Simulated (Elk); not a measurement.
# Al: equation of state with LDA

**What was measured.**

From “The interpretation of polycrystalline coherent inelastic neutron scattering from aluminium”, 2013, pmc:3831299, for a bulk crystal of Al: bulk modulus 76.9 GPa.

Al:

```
CELL_PARAMETERS angstrom
0.00000 2.02481 2.02481
2.02481 0.00000 2.02481
2.02481 2.02481 0.00000
ATOMIC_POSITIONS crystal
Al 0.00000 0.00000 0.00000
```

| Property | Result |
| --- | --- |
| Program | Elk 11.2.3 (patched build) |
| Task | equation of state |
| Functional | LDA |
| Potentials or basis | APW+lo converged |
| rgkmax | 10 |
| k mesh | 11 × 11 × 11 |
| Occupations | fermi-dirac, width 0.05 eV |
| Spin | no spin polarisation |
| Local orbitals added to the species files | ["Al d"] |
| Muffin-tin radii | Al 2.2 bohr |
| gmaxvr | 20 |
| lmaxapw | 10 |
| lmaxo | 8 |
| nrmtscf | 1.5 |
| nxlo | 2 |
| lorbcnd | yes |
| nempty | 8 |
| epspot | 1e-06 |
| epsengy | 1e-05 |
| maxscl | 120 |
| tforce | yes |

The equilibrium volume is 15.83 Å³/atom and the bulk modulus is 85 GPa. The pressure derivative of the bulk modulus is 4.6.

Energy against volume, from the lowest point:
| volume (Å³/atom) | energy (meV/atom) |
| --- | --- |
| 15.607 | 0.66 |
| 15.939 | 0.00 |
| 16.271 | 2.90 |
| 16.603 | 8.98 |
| 16.935 | 17.87 |
| 17.267 | 29.28 |
| 17.599 | 42.89 |

All runs of the series together: 74 s on 2 threads of Arm Neoverse V2 (shared host).

Against the measured bulk modulus of Al, 76.9 GPa (quoted in “The interpretation of polycrystalline coherent inelastic neutron scattering from aluminium”, 2013, pmc:3831299), the calculated 85 GPa is off by +10.8 %. The fit is for a static lattice scaled at fixed shape and fixed fractional positions. The cell as given is a measured one (16.60 Å³/atom); LDA puts the equilibrium volume -4.7 % from it, thermal expansion not counted.
